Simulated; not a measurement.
**LaP: the effect of functional**

LaP:

```
CELL_PARAMETERS angstrom
0.00000 3.01250 3.01250
3.01250 0.00000 3.01250
3.01250 3.01250 0.00000
ATOMIC_POSITIONS crystal
La 0.00000 0.00000 0.00000
P 0.50000 0.50000 0.50000
```

Alike in all runs:

* Program: an electronic-structure code
* Task: single point
* Potentials or basis: all-electron PAW datasets made for the crystal
* k mesh: 6 × 6 × 6
* Occupations: fermi-dirac, width 0.05 eV
* Spin: no spin polarisation

```csv
functional,cutoff,gap on the mesh (eV),pressure (GPa)
PBEsol,260 eV (chosen from the basis error),none,-1.6
HSE06,290 eV (chosen from the basis error),?,?
PBE0,290 eV (chosen from the basis error),0.66,1.1
```

**Question.** What does the run with functional HSE06 give?

**Answer.** gap on the mesh 0.08 eV; pressure 1.0 GPa.

Caveats: the program warned that the printed levels may be off, so bands, gaps and densities of states are rough (some runs); spin-orbit coupling is left out, which moves the levels of the heavy elements (some runs); the k mesh is thin for a metal, which can move the energy by tens of meV per atom (some runs).

A k mesh can miss the band edges.

A gap of «none» marks a metal or a gap under the smearing width.

Wall times with 2 atoms in the input: PBEsol single point, 2 s; PBE0 single point, 1.8 min; HSE06 single point, 2 min. They ran on 2 threads of Arm Neoverse V1. Each time covers all that its run computed. The hosts were shared, and the program was a development build.
